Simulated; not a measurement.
ZrTiN2:

```xyz
4
Lattice="3.1587 0.0000 0.0000 0.0000 3.1587 0.0000 0.0000 0.0000 4.4597" Properties=species:S:1:pos:R:3 pbc="T T T"
Zr    0.0000    0.0000    0.0000
Ti    1.5794    1.5794    2.2298
N     1.5794    1.5794    0.0000
N     0.0000    0.0000    2.2298
```

The cell comes from a database or a generator and needn't be the stable form of this composition.

Base run:

* Program: an electronic-structure code
* Functional: PBEsol
* Potentials or basis: built-in PAW
* Cutoff: 420 eV
* Density cutoff: 1680 eV
* k mesh: 8 × 8 × 6
* Occupations: fermi-dirac, width 0.05 eV
* Spin: no spin polarisation
* Hubbard terms: Ti d U = 1 eV, Zr d U = 1 eV

Its results: band gap on the k mesh none (metal or under the smearing width); pressure -8.7 GPa.

**Question.** After a change of settings the same cell gave: band gap on the k mesh none (metal or under the smearing width); pressure -4.5 GPa. Which change was it?
A. hubbard terms from Ti d U = 1 eV, Zr d U = 1 eV to Ti d U = 4 eV, Zr d U = 4 eV
B. k mesh from 8 × 8 × 6 to 6 × 6 × 5; hubbard terms from Ti d U = 1 eV, Zr d U = 1 eV to none; hubbard projectors from ortho-atomic (the default) to none
C. hubbard terms from Ti d U = 1 eV, Zr d U = 1 eV to Ti d U = 6 eV, Zr d U = 6 eV
D. functional from PBEsol to LDA; hubbard terms from Ti d U = 1 eV, Zr d U = 1 eV to none; hubbard projectors from ortho-atomic (the default) to none

**Answer.** A.

Caveats: U without spin polarisation on a metal has little footing; the PAW data sets come from PBE, with cores solved anew for the run's functional, which leaves a small shift of forces and pressure; the density of states is complete only up to the lowest level of the last band computed.

Not every run made on this cell is shown here.

Time and hardware: 10 timed runs behind this (inputs of 4 atoms) took 2.4 to 9.3 s of wall time each (median 3 s), on 2 threads of various AMD EPYC and Arm Neoverse processors. Of these: PBEsol band structure, 2.4 s; LDA band structure, 5.3 s. Launch command: `dft run input.yaml --threads 2 --pin off --max-ram 5632MiB --backend cpu --events-out ev --progress --plain --runs-dir out`. Each time covers all that its run computed. The hosts were shared, so the times are rough. The program was a development build.
